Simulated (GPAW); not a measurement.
Wanted: a Python script for a GPAW 26.7.0 run.

```
Task                : single point
Functional          : PBE
Potentials or basis : GPAW PAW data sets (gpaw-data 1.2.1)
Cutoff              : 800 eV
Basis               : pw
k mesh              : 7 × 7 × 7
Occupations         : fermi-dirac, width 0.05 eV
Spin                : collinear spin, ferromagnetic start
Starting moments    : [1.0, 0.0] μB
Maxiter             : 150
```

The structure of CeSb lies in CeSb.xyz:

```xyz
2
Lattice="0.0000000000 3.1995000000 3.1995000000 3.1995000000 0.0000000000 3.1995000000 3.1995000000 3.1995000000 0.0000000000" Properties=species:S:1:pos:R:3 pbc="T T T"
Ce     0.0000000000      0.0000000000      0.0000000000
Sb     3.1995000000      3.1995000000      3.1995000000
```

These files were run (other wordings do the same):

run.py

```python
from ase.io import read
from gpaw import PW
from gpaw.dft import DFT

atoms = read('CeSb.xyz')
atoms.set_initial_magnetic_moments([1.0, 0.0])

dft = DFT(atoms,
          mode=PW(800),
          xc='PBE',
          kpts={'size': (7, 7, 7), 'gamma': True},
          occupations={'name': 'fermi-dirac', 'width': 0.05},
          nbands=27,
          convergence={'density': 1e-05, 'energy': 1e-05},
          maxiter=150,
          txt='gpaw.txt')
print(f'Energy: {dft.calculate_energy():.6f} eV')
print('Forces (eV/A):')
print(dft.calculate_forces().round(4))
print('Stress (eV/A^3):', dft.calculate_stress().round(6))
print('Moments:', dft.magmoms()[1].round(3))
dft.write_gpw_file('gs.gpw')
```

Potentials or basis: GPAW PAW data sets (gpaw-data 1.2.1), pw.

Launch:

```bash
$ OMP_NUM_THREADS=1 python run.py
```

It gave:

| Quantity | Value |
| --- | --- |
| Pressure | -0.7 GPa |
| Band gap on the k mesh | none (metal or under the smearing width) |
| Net moment | 0.85 μB per cell |
| Site moments | Ce +0.75; Sb -0.03 μB |

Caveat: one-centre terms of the f shell are cut off; the magnetic or orbital state may not be the lowest; spin-orbit coupling is left out, which moves the levels of the heavy elements; without U or exact exchange the f levels are misplaced, which can close gaps and shift moments and volumes.

It took 110 s on 1 thread of Arm Neoverse V2, with other jobs on the host, peak memory 0.29 GiB.
